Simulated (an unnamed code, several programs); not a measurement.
GaP (P6_3mc) from a database of computed structures, relaxed with r2SCAN in the unnamed code (plane waves, PAW): the symmetry is P6_3mc (No. 186, hexagonal); conventional cell a = 3.842 Å, c = 6.337 Å, 20.25 Å³ an atom. Around Ga lie 4 P at 2.36–2.37 Å; around P lie 4 Ga at 2.36–2.37 Å. The cell was then scaled with its shape and fractional coordinates held, which makes it stiffer than a relaxed compression. No spin polarisation and no zero-point or thermal motion.

```tsv
V (Å³/atom)	E (meV/atom)
19.038	22.45
20.253	0.00
20.861	4.64
21.468	17.78
```

(1) Pass a cubic E = c₀ + c₁u + c₂u² + c₃u³, with u = V − 20.405 Å³, through these points.

(2) Where is the minimum, and what bulk modulus follows?

(3) Predict the energy and the pressure at the withheld volume, 19.646 Å³.

## Answers

(1) c₀ = 0.28, c₁ = +3.834, c₂ = 13.103, c₃ = -1.1466 (meV and Å³).

(2) dE/du = 0 at u = -0.144, so V₀ = 20.26 Å³. B = V₀ d²E/dV² = 20.26 × (2c₂ + 6c₃u) = 20.26 × 27.194 = 551 meV/Å³, and 1 meV/Å³ is 0.16022 GPa: 88 GPa. A third-order Birch-Murnaghan fit to all five points gives 20.26 Å³ and 88 GPa.

(3) With u = -0.759: E ≈ 5.42 meV and P = −dE/dV ≈ +2.89 GPa. The run gives 5.36 meV and, from its stress, +2.88 GPa.

Timing: 5 of the runs behind this (r2SCAN single point; inputs of 4 atoms) needed 4.5 to 7.8 s of wall time each (median 5 s), on 2 threads of Intel Xeon Platinum 8259CL (Skylake/Cascade Lake). The hosts were shared with other jobs. The unnamed code was a development build.
